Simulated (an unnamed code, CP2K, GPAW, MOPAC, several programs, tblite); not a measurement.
# Many methods on one cell: RbCdF3 (Pm-3m)

RbCdF3 (Pm-3m) from a database of computed structures, relaxed with r2SCAN in the unnamed code, was computed with several methods. It is cubic, Pm-3m (No. 221); conventional cell a = 4.415 Å, 17.21 Å³ an atom. Rb is surrounded by 12 F at 3.12 Å; Cd is surrounded by 6 F at 2.21 Å; F is surrounded by 2 Cd at 2.21 Å and 4 Rb at 3.12 Å. Calculated for a static, non-magnetic cell.

```
CELL_PARAMETERS angstrom
4.41459 0.00000 0.00000
0.00000 4.41459 0.00000
0.00000 0.00000 4.41459
ATOMIC_POSITIONS crystal
Rb 0.00000 0.00000 0.00000
Cd 0.50000 0.50000 0.50000
F 0.00000 0.50000 0.50000
F 0.50000 0.00000 0.50000
F 0.50000 0.50000 0.00000
```

Gaps and times are for a single point on this cell; volume and bulk modulus come from each method's own relaxation or energy curve at fixed shape. Times are rough, from shared hosts (Arm Neoverse N1), and each method has its own mesh and cell size. GFN1-xTB (tblite): levels, charges or heat of formation failed a check of plausibility, so no values are given. PM6 (MOPAC), PM7 (MOPAC), GFN1-xTB (tblite), GFN2-xTB (tblite) treat a cluster of cells at its zone centre, which samples few k points: where these miss a band edge, the gap comes out too large for that reason alone. Gaps from k meshes are read at a limited set of points (mesh, symmetry points, PBE's band edges), so each method's own least gap may be somewhat smaller. xTB and the PM methods were fitted mostly to molecules, and can miss a solid's gap by electronvolts. Minimal bases can be far off for gaps. GLLB-SC's gap includes the derivative discontinuity. d marks a direct gap, i an indirect one (no mark: not told apart), a dash a value that wasn't computed or didn't pass its checks.

| method | kind | gap (eV) | own volume (Å³/atom) | bulk modulus (GPa) | atoms computed | processor time |
| --- | --- | --- | --- | --- | --- | --- |
| light PBE (260 eV and a coarse mesh) | light plane-wave | 3.33 i | – | – | 5 | 1.6 s |
| GFN1-xTB (tblite) | tight binding | – | – | – | 40 | – |
| GFN2-xTB (tblite) | tight binding | 4.55 | – | – | 40 | – |
| PBE | semilocal | 3.23 i | 18.14 | 54 | 5 | 6.2 s |
| PM6 (MOPAC) | semi-empirical | 3.03 | – | – | 40 | – |
| r2SCAN | semilocal | 3.96 i | 17.21 | 66 | 5 | 18 s |
| PM7 (MOPAC) | semi-empirical | 3.09 | – | – | 40 | – |
| PBE/SZV (CP2K) | small basis | 2.42 i | – | – | 5 | – |
| GLLB-SC (GPAW) | model potential | 6.22 | – | – | 5 | – |
| PBE/DZVP (CP2K) | small basis | 3.22 i | – | – | 5 | – |

Against r2SCAN (3.96 eV) and with closed or daggered gaps left aside, the nearest gap at the points sampled is that of GFN2-xTB (tblite) (+0.59 eV) and the farthest that of GLLB-SC (GPAW) (+2.26 eV). r2SCAN is only a yardstick of convenience: semilocal gaps usually lie below measured ones, which GLLB-SC and hybrids aim to mend.

Spin-orbit coupling is left out.
